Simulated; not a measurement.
**Structures of InGaN₂: which is lowest?**

Plane-wave DFT with scalar-relativistic PAW potentials, cutoff 420 eV, Γ-centred meshes chosen by cell and gap, Gaussian smearing with energies taken to zero width. Every cell was relaxed (cell and atoms) in a run of its own, within the symmetry of its start. Functional: PBEsol.

Relaxed structures (starts from databases or built by putting these elements on another compound's sites):
A. P3m1, 4 atoms in the computed cell, a = 3.354 Å, c = 5.500 Å; sites (symmetry × multiplicity) In 3m. × 1, Ga 3m. × 1, N 3m. × 1 + 3m. × 1; start: database
B. I-42d, 8 atoms in the computed cell, a = 4.763 Å, c = 9.361 Å; sites (symmetry × multiplicity) Ga -4.. × 4, In -4.. × 4, N .2. × 8; start: built
C. R3m, 4 atoms in the computed cell, a = 3.350 Å, c = 16.546 Å; sites (symmetry × multiplicity) In 3m × 3, Ga 3m × 3, N 3m × 3 + 3m × 3; start: built

Rank them by energy. Could pressure change the order?

```tsv
structure	group	E − E(lowest) (meV/atom)	V (Å³/atom)	gap on mesh (eV)
B	I-42d	0.0	13.27	0.42
A	P3m1	47	13.39	0.31
C	R3m	54	13.40	0.19
```

B is lowest, 47 meV/atom under A. The lowest is also the densest of these, so pressure wouldn't bring one of the others in at first order. Other structures may lie lower than all of these, and vibrations aren't counted.

Time and hardware: 3 timed runs behind this (PBEsol cell relaxation; inputs of 4 to 8 atoms) took 24 to 78 s of wall time each, on 1 to 2 threads of Arm Neoverse V2 or Intel Xeon 6975P-C (Granite Rapids). Launch command of the longest: `dft run input.yaml --threads 1 --pin off --max-ram 2560MiB --backend cpu --events-out ev --progress --plain --runs-dir out`. The hosts were shared with other jobs. The program was a development build.
